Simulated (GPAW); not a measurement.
The system is Ge.

```
Ge
1.0
    -3.48417    3.48417    3.48417
     3.48417   -3.48417    3.48417
     3.48417    3.48417   -3.48417
Ge
8
Cartesian
  1.0414 1.0414 1.0414
  2.4428 1.0414 -1.0414
  1.0414 -1.0414 2.4428
  -1.0414 2.4428 1.0414
  2.4428 2.4428 2.4428
  4.5256 -1.0414 1.0414
  -1.0414 1.0414 4.5256
  1.0414 4.5256 -1.0414
```

This isn't the form of Ge at room conditions, which is diamond.

* Program: GPAW 26.7.0
* Task: relaxation of cell and atoms
* Functional: PBEsol
* Dispersion: D3(BJ)
* Potentials or basis: PAW data sets generated in the run's folder for this functional
* Cutoff: 600 eV
* Basis: pw
* k mesh: 6 × 6 × 6
* Occupations: fermi-dirac, width 0.05 eV
* Spin: no spin polarisation

At the start: pressure -2.3 GPa; volume 21.15 Å³/atom.

How do energy, volume and symmetry change on relaxing?

Over 8 steps the energy falls by 9.3 meV/atom and the volume is 20.26 Å³/atom (-4.2 %); space group Ia-3 (No. 206, to 0.05 Å).

Step by step:
```csv
step,energy change (eV),largest force (eV/Å),pressure (GPa),volume (Å³)
1,0.0000,0.2355,-2.29,169.18
2,-0.0095,0.1932,-2.27,168.91
3,-0.0506,0.0761,-1.87,166.44
4,-0.0556,0.1130,-1.63,165.60
5,-0.0632,0.1358,-1.05,164.02
6,-0.0692,0.1106,-0.45,162.71
7,-0.0733,0.0440,0.02,161.97
8,-0.0743,0.0035,0.06,162.10
```

Final structure:
```
Ge
1.0
    -3.43482    3.43482    3.43482
     3.43482   -3.43482    3.43482
     3.43482    3.43482   -3.43482
Ge
8
Direct
  0.29402 0.29402 0.29402
  0.00000 0.20598 0.50000
  0.20598 0.50000 0.00000
  0.50000 0.00000 0.20598
  0.70598 0.70598 0.70598
  0.00000 0.79402 0.50000
  0.79402 0.50000 0.00000
  0.50000 0.00000 0.79402
```

Caveat: the real-space grid changes only in steps as the cell moves; pairwise dispersion overbinds metals, which lowers pressure and volume.

Time and hardware: the PBEsol+D3(BJ) cell relaxation behind this (8 atoms in its input) took 18 min (wall time) on one thread of Arm Neoverse V1. The host was shared, so the time is rough.
